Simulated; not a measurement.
Input and command of a calculation (plane waves; scalar-relativistic PAW potentials unless the input names others):

```yaml
crystal:
  lattice:
    - [4.8057072896, 0.0, 0.0]
    - [-2.4028536448, 4.161864596, 0.0]
    - [0.0, 0.0, 6.5973471102]
  atoms:
    - { symbol: Ta, position: [0.5, 0.0, 0.4979235461] }
    - { symbol: Ta, position: [0.5, 0.5, 0.8349302919] }
    - { symbol: Ta, position: [0.0, 0.5, 0.167146162] }
    - { symbol: Si, position: [0.1562307399, 0.3105439992, 0.4964346977] }
    - { symbol: Si, position: [0.8486879899, 0.1498373146, 0.836075335] }
    - { symbol: Si, position: [0.6581670479, 0.8288621314, 0.1674899673] }
    - { symbol: Si, position: [0.8437692601, 0.6894560008, 0.4964346977] }
    - { symbol: Si, position: [0.1513120101, 0.8501626854, 0.836075335] }
    - { symbol: Si, position: [0.3418329521, 0.1711378686, 0.1674899673] }
basis:
  ecutwfc: 420
kpoints:
  mp_grid: { grid: [12, 12, 6] }
hamiltonian:
  xc: pbe
scf:
  occupations: { method: gaussian, width: 0.15 }
  max_iter: 75
output:
  forces: true
  eigenvalues: true
  stress: true
total_charge: -4
```

```bash
dft run input.yaml --threads 2 --pin off --max-ram 5120MiB --backend cpu --events-out ev --progress --plain --runs-dir out
```

Abridged log:
```
Basis set: ecut = 420 eV, 2543 PW (Γ), exchange–correlation on 72×72×90 points (8 copies of the dense FFT grid, shifted against one another)
Bands: 43, of which v1, the nominal top of the filled ones, is band 34 counted from 1 (33 counted from 0)
Symmetry: 2 space group operations
k-points: 296 of 864 (time reversal used)
SCF iter   1: F=—  HF=-33561.497362 eV  |F-HF|=—  |Δ(HF+E_count)|=         —  Δρ=1.03e-1  dr2=3.07e1  ethr=1.77e-3  ⟨swp⟩=7.6  Hψ=63009  notcnv=0
SCF iter   2: F=—  HF=-33553.948102 eV  |F-HF|=—  |Δ(HF+E_count)|=    7.55e0  Δρ=3.72e-2  dr2=3.74e0  ethr=1.77e-3  ⟨swp⟩=4.8  Hψ=33320  notcnv=0  defer=743
SCF iter   3: F=—  HF=-33553.067293 eV  |F-HF|=—  |Δ(HF+E_count)|=   8.81e-1  Δρ=7.23e-3  dr2=7.58e-2  ethr=1.77e-3  ⟨swp⟩=4.3  Hψ=26453  notcnv=0  defer=747
SCF iter   4: F=—  HF=-33553.059153 eV  |F-HF|=—  |Δ(HF+E_count)|=   8.14e-3  Δρ=2.65e-3  dr2=1.77e-2  ethr=1.13e-4  ⟨swp⟩=2.4  Hψ=20450  notcnv=0  defer=675
SCF iter   5: F=—  HF=-33553.055202 eV  |F-HF|=—  |Δ(HF+E_count)|=   3.95e-3  Δρ=7.23e-4  dr2=1.07e-3  ethr=2.64e-5  ⟨swp⟩=2.9  Hψ=20897  notcnv=0  defer=675
SCF iter   6: F=—  HF=-33553.054970 eV  |F-HF|=—  |Δ(HF+E_count)|=   2.32e-4  Δρ=1.65e-4  dr2=9.30e-5  ethr=1.59e-6  ⟨swp⟩=2.9  Hψ=23051  notcnv=0  defer=675
SCF iter   7: F=—  HF=-33553.054893 eV  |F-HF|=—  |Δ(HF+E_count)|=   7.68e-5  Δρ=3.35e-5  dr2=2.70e-6  ethr=1.39e-7  ⟨swp⟩=2.1  Hψ=15124  notcnv=0  defer=675
SCF iter   8: F=-33553.054893 eV  HF=-33553.054893 eV  |F-HF|=4.38e-8  |Δ(HF+E_count)|=   5.81e-7  Δρ=5.80e-6  dr2=6.27e-8  ethr=1.49e-10  ⟨swp⟩=13.2  Hψ=75542  notcnv=0
SCF 1 converged in 8 iterations: F = -33553.054893 eV  dr2 = 6.27e-8
SCF converged after 8 iterations
Free energy (F): -33553.054893 eV
Harris-Foulkes:  -33553.054893 eV  (|F-HF|=4.38e-8)
Internal energy: -33553.021624 eV  (E = F + TS)
E sigma→0 (E₀):  -33553.038258 eV
Entropy (-TS):   -0.033269 eV (-3.697 meV/atom)
Fermi energy:    16.303283 eV
--- Forces (eV/Å), atoms counted from 1 ---
  atom   1  Ta     0.00000000     0.00000000     0.66831020
  atom   2  Ta     0.00000000     0.00000000    -0.50962590
  atom   3  Ta     0.00000000     0.00000000    -0.15993389
  atom   4  Si    -0.01730316     0.30297347     0.23019641
  atom   5  Si    -0.55553545     0.33937683    -0.15997230
  atom   6  Si     0.49151920     0.28518660    -0.06959955
  atom   7  Si     0.01730316    -0.30297347     0.23019641
  atom   8  Si     0.55553545    -0.33937683    -0.15997230
  atom   9  Si    -0.49151920    -0.28518660    -0.06959955
--- Stress (GPa, compression-positive) ---
      -24.156045      -0.529580       0.000000
       -0.529581     -24.182014       0.000000
        0.000000       0.000000     -16.631258
  P = ⅓ Tr σ = -21.6564 GPa (-216.564 kbar)
```

Question: Find the fault.

Answer: The fault is a net charge on a solid that should be neutral, 4 electrons a cell too many, offset by a uniform background, so that energy and pressure hang on that convention (total_charge: not typed → -4, the first being the value of the sound run). Setting it back cures it. The run converged all the same, with a total energy on another zero, pressure -21.66 GPa (with the neutralising background of the charged cell), largest force 0.670 eV/Å, no gap on the mesh, so convergence alone doesn't show that an input is right. A reference run from the same start on usual settings converged with pressure 0.58 GPa, largest force 0.758 eV/Å, no gap on the mesh.

Time: 2.6 min on 2 threads of Intel(R) Xeon(R) Processor @ 2.50GHz (Skylake/Cascade Lake), with other jobs on the host, peak memory 1.3 GiB.